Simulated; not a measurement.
CsH: the effect of functional

CsH:

```
Cs H
1.0
     0.00000    3.16660    3.16660
     3.16660    0.00000    3.16660
     3.16660    3.16660    0.00000
Cs H
1 1
Direct
  0.00000 0.00000 0.00000
  0.50000 0.50000 0.50000
```

The cell isn't the ideal one: volume scaled by 0.98.

Alike in all runs:

```yaml
Program: an electronic-structure code
Task: single point
Potentials_or_basis: all-electron LAPW, scalar-relativistic
Basis_error_allowed: 0.001 eV/atom
k_mesh: 7 × 7 × 7
Occupations: fermi-dirac, width 0.05 eV
Spin: no spin polarisation
```

Problem. One run gave: gap on the mesh 2.39 eV; pressure -0.4 GPa. Which functional did it use?
A. PBEsol
B. LDA
C. r2SCAN

Solution. A.

```tsv
functional	cutoff	gap on the mesh (eV)	pressure (GPa)
LDA	100 eV (chosen from the basis error)	2.21	-1.1
PBEsol	100 eV (chosen from the basis error)	2.39	-0.4
r2SCAN	101 eV (chosen from the basis error)	2.89	0.2
```

Caveats: spin-orbit coupling is left out, which moves the levels of the heavy elements; an odd mesh through Γ misses points on the zone boundary, where band edges often lie.

Runs at the PBE level aren't shown here.

Wall times with 2 atoms in the input: LDA single point, 1.7 s; PBEsol single point, 2.2 s; r2SCAN single point, 3.2 s. They ran on one thread of AMD EPYC 7R43 (Zen 3). The times give a sense of scale, and aren't a controlled comparison. The hosts were shared with other jobs. The program was a development build.
